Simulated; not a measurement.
**Two runs on AgBiSe₂**

The cell is COD entry 9011022, as deposited and not checked against the literature; nothing was relaxed.

First run: DFT, PBE, all-electron LAPW, scalar-relativistic.

Command: `dft run input.yaml --threads 1 --pin off --max-ram 3072MiB --backend cpu --events-out ev --progress --plain --runs-dir out` The run took about 200 s on 1 thread of a shared machine.

```yaml
crystal:
  lattice:
    - [2.0823164642, 1.2022259711, 6.5975050378]
    - [-2.0823164642, 1.2022259711, 6.5975050378]
    - [0.0, -2.4044519423, 6.5975050378]
  atoms:
    - { symbol: Ag, position: [0.0, 0.0, 0.0] }
    - { symbol: Bi, position: [0.5, 0.5, 0.5] }
    - { symbol: Se, position: [0.74, 0.74, 0.74] }
    - { symbol: Se, position: [0.26, 0.26, 0.26] }
kpoints:
  mp_grid: { grid: [7, 7, 7] }
  band_path:
    path:
      - [0.0, 0.0, 0.0]
      - [0.5, 0.5, 0.5]
      - [0.8111961944, 0.1888038056, 0.5]
      - [0.5, -0.1888038056, 0.1888038056]
      - [0.5, 0.0, 0.0]
      - [0.0, 0.0, 0.0]
      - [0.3444019028, -0.3444019028, 0.0]
      - [0.6555980972, 0.0, 0.3444019028]
      - [0.5, 0.0, 0.5]
    npoints: 14
scf:
  occupations: { method: fermi_dirac, width: 0.02 }
hamiltonian:
  xc: pbe
  pseudopotentials: { kind: all_electron, lapw: { basis_error: 0.001 } }
output:
  forces: true
  stress: true
  eigenvalues: true
  fatbands: true
  populations: true
  dos: { projected: true, de: 0.2, e_range: [-14, 8] }
```

Result: converged; pressure 0.41 GPa; largest force 0.655 eV/Å; gap on the k mesh 0.38 eV (the mesh can miss the band edges); 9 SCF iterations.

Spin–orbit coupling is left out, though it moves levels of the heavy atoms by tenths of an eV or more.

The input is then changed:

```diff
@@ -10,5 +10,5 @@
     - { symbol: Se, position: [0.26, 0.26, 0.26] }
 kpoints:
-  mp_grid: { grid: [7, 7, 7] }
+  mp_grid: { grid: [4, 4, 4] }
   band_path:
     path:
@@ -25,4 +25,5 @@
 scf:
   occupations: { method: fermi_dirac, width: 0.02 }
+  mixing: { algorithm: msr1, beta: 0.2 }
 hamiltonian:
   xc: pbe
@@ -32,6 +33,4 @@
   stress: true
   eigenvalues: true
-  fatbands: true
   populations: true
-  dos: { projected: true, de: 0.2, e_range: [-14, 8] }
```

Task: What does the second run give?

Result: It converged; energy at zero smearing +16.0 meV/atom from the first run; pressure 0.48 GPa; largest force 0.619 eV/Å; gap on the k mesh 0.27 eV; 13 SCF iterations.
